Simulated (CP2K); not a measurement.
Runs of CP2K 2026.2 on HfSeS. It takes space group P3m1 (No. 156, trigonal). Conventional cell: a = 3.702 Å, b = 3.702 Å, c = 6.283 Å, α = 90.00°, β = 90.00°, γ = 120.00°. Hf (site symmetry 3m) has 3 S at 2.54 Å and 3 Se at 2.67 Å as nearest neighbours. Around Se (site symmetry 3m) lie 3 Hf at 2.67 Å. S (site symmetry 3m) is surrounded by 3 Hf at 2.54 Å. The cell comes from a database or a generator and needn't be the stable form of this composition.

| level | potentials or basis | smearing | EPS_DEFAULT | NGRIDS | points a segment of the path (NPOINTS) | bands added on the path | CUTOFF of the grids | gap on the mesh (eV) | pressure (GPa) | largest force (eV/Å) |
| --- | --- | --- | --- | --- | --- | --- | --- | --- | --- | --- |
| PBE | POTENTIAL_UZH Hf GTH-PBE-q12, Se GTH-PBE-q6, S GTH-PBE-q6; TZVP-MOLOPT-PBE-GTH basis | fermi-dirac 0.01 eV | 1.0E-9 | 5 | 8 | 4 | 450 Ry | 0.87 | 1.2 | 0.26 |
| r2SCAN | POTENTIAL_UZH Hf GTH-SCAN-q12, Se GTH-SCAN-q6, S GTH-SCAN-q6; TZVP-MOLOPT-SCAN-GTH basis | fermi-dirac 0.1 eV | 1.0E-9 | 4 | 8 | 6 | 675 Ry | 1.14 | (a) | 0.16 |
| PBEsol | POTENTIAL_UZH Hf GTH-PBE-q12, Se GTH-PBE-q6, S GTH-PBE-q6; TZVP-MOLOPT-PBE-GTH basis | fermi-dirac 0.0259 eV | 1.0E-9 | 4 | 10 | 2 | 450 Ry | 0.77 | -1.1 | 0.17 |
| LDA | GTH_POTENTIALS Hf GTH-PADE-q12, Se GTH-PADE-q6, S GTH-PADE-q6; TZVP-MOLOPT-PBE-GTH basis | fermi-dirac 0.1 eV | 1.0E-10 | 5 | 8 | 2 | 450 Ry | 0.91 | (b) | 0.52 |
| TB-mBJ | POTENTIAL_UZH Hf GTH-PBE-q12, Se GTH-PBE-q6, S GTH-PBE-q6; TZVP-MOLOPT-PBE-GTH basis | fermi-dirac 0.01 eV | 1.0E-10 | 5 | 10 | 6 | 675 Ry | 0.96 | - | - |

Alike in all rows: task band structure; no spin polarisation; cell as given; k mesh 8 × 8 × 5.

Q: Fill in the values left out.

A: (a) -1.3; (b) -6.8.

Caveats: spin-orbit coupling is left out, which moves the levels of the heavy elements; the basis of atomic orbitals isn't converged, which shifts pressures, moduli and gaps; this functional lacks dispersion, which binds the layers, so the pressure and a relaxed spacing across them are unreliable (some runs); the potentials were made for another functional, which shifts forces and pressure (some runs); this is a model potential without an energy functional, so only levels have meaning (some runs).

A k mesh can miss the band edges, and the runs leave out spin-orbit coupling on Hf, Se.

Wall time of the runs with 3 atoms in the input: PBEsol band structure, 42 s; PBE band structure, 45 s; LDA band structure, 45 s; r2SCAN band structure, 2 min; TB-mBJ band structure, 3.4 min. They ran on one thread of Intel Xeon Platinum 8259CL (Skylake/Cascade Lake). Launch command: `OMP_NUM_THREADS=1 cp2k.psmp -i hfses_bands.inp -o hfses_bands.out`. Each time covers all that its run computed. The hosts were shared with other jobs.
